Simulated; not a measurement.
## SnSb: how the free axis answers a strain

SnSb, Fm-3m, a = 6.087 Å. The structure is a COD entry; whether it is the stable form wasn't checked. The program: PBEsol, PAW, 420 eV, Γ-centred 10×10×8 mesh on 4 atoms, Gaussian smearing 0.10 eV; no spin polarisation. Series: biaxial strain in the a-b plane, c and atoms relaxed; x is the strain in per cent. The axes a, b, c are those of the computed cell (4.304, 4.304, 6.087 Å), along [1 1 0], [-1 1 0], [0 0 1] of the cell named above. y is the change of c in per cent of 6.087 Å.

| x (%) | y (%) |
| --- | --- |
| -4.0 | ? |
| -2.0 | 0.48 |
| 0.0 | 0.00 |
| 2.0 | -0.29 |
| 4.0 | -0.74 |

Task: Fit y = c1 x + c2 x² to the other rows, say what c1 measures, and predict the missing y.

Result: Least squares on the rows shown. y = −0.2084 x + 0.007841 x². With no stress along c, c1 = −2C12/C11 = -0.208. At x = -4.0 the fit asked for gives 0.96 %. The run gave 1.32 %, so the fit is 0.36 % too low, 17 % of the span of the series, against an rms of 0.06 % on the fitted rows. The row lies outside the fitted range. With a term in x³ added, a fit to the same known rows (none to spare) predicts 1.50 %, a smaller miss on the other side.

Wall times with 4 atoms in the input, where recorded: PBEsol single point, 28 s; PBEsol cell relaxation (4 runs), 95 s to 1.9 min each. They ran on one thread (processor not recorded). Each time covers all that its run computed. The program was a development build.
